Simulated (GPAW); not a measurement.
WS2 (Tungstenite):

```
CELL_PARAMETERS angstrom
3.18000 0.00000 0.00000
-1.59000 2.75396 0.00000
0.00000 0.00000 12.50000
ATOMIC_POSITIONS crystal
W 0.66667 0.33333 0.75000
W 0.33333 0.66667 0.25000
S 0.66667 0.33333 0.37500
S 0.33333 0.66667 0.87500
S 0.66667 0.33333 0.12500
S 0.33333 0.66667 0.62500
```

| Item | Value |
| --- | --- |
| Program | GPAW 26.7.0 |
| Task | relaxation of cell and atoms |
| Functional | PBE |
| Dispersion | D3M(BJ) |
| Potentials or basis | GPAW PAW data sets (gpaw-data 1.2.1) |
| Cutoff | 600 eV |
| Basis | pw |
| k mesh | 5 × 5 × 2 |
| Occupations | fermi-dirac, width 0.05 eV |
| Spin | no spin polarisation |

At the start: pressure -8.0 GPa; volume 18.24 Å³/atom.

Problem. Where does the relaxation end?

Solution. Over 10 steps the energy falls by 52.7 meV/atom and the volume is 16.11 Å³/atom (-11.7 %); space group P6_3/mmc (No. 194, to 0.05 Å).

Step by step:
```csv
step,energy change (eV),largest force (eV/Å),pressure (GPa),volume (Å³)
1,0.0000,0.0204,-7.99,109.47
2,-0.0387,0.0779,-7.01,108.76
3,-0.2041,0.6996,1.10,102.94
4,-0.2286,0.5496,0.94,102.32
5,-0.2596,0.0517,-0.54,101.15
6,-0.2611,0.0289,-0.66,101.08
7,-0.2858,0.2417,-1.89,99.34
8,-0.3025,0.3317,-1.93,97.48
9,-0.3124,0.2089,-1.09,96.66
10,-0.3164,0.0092,-0.10,96.66
```

Final structure:
```
W S
1.0
     3.07569    0.00000    0.00000
    -1.53784    2.66362    0.00000
     0.00000    0.00000   11.79815
W S
2 4
Direct
  0.66667 0.33333 0.75000
  0.33333 0.66667 0.25000
  0.66667 0.33333 0.38495
  0.33333 0.66667 0.88495
  0.66667 0.33333 0.11505
  0.33333 0.66667 0.61505
```

Caveat: the k mesh is coarse (spacing up to 0.46 Å⁻¹), so the values aren't converged; the real-space grid changes only in steps as the cell moves.

Timing: the GPAW run behind this (6 atoms in its input) needed 6.2 min (wall time) on one thread of Arm Neoverse V1. The host was shared, so the time is rough.
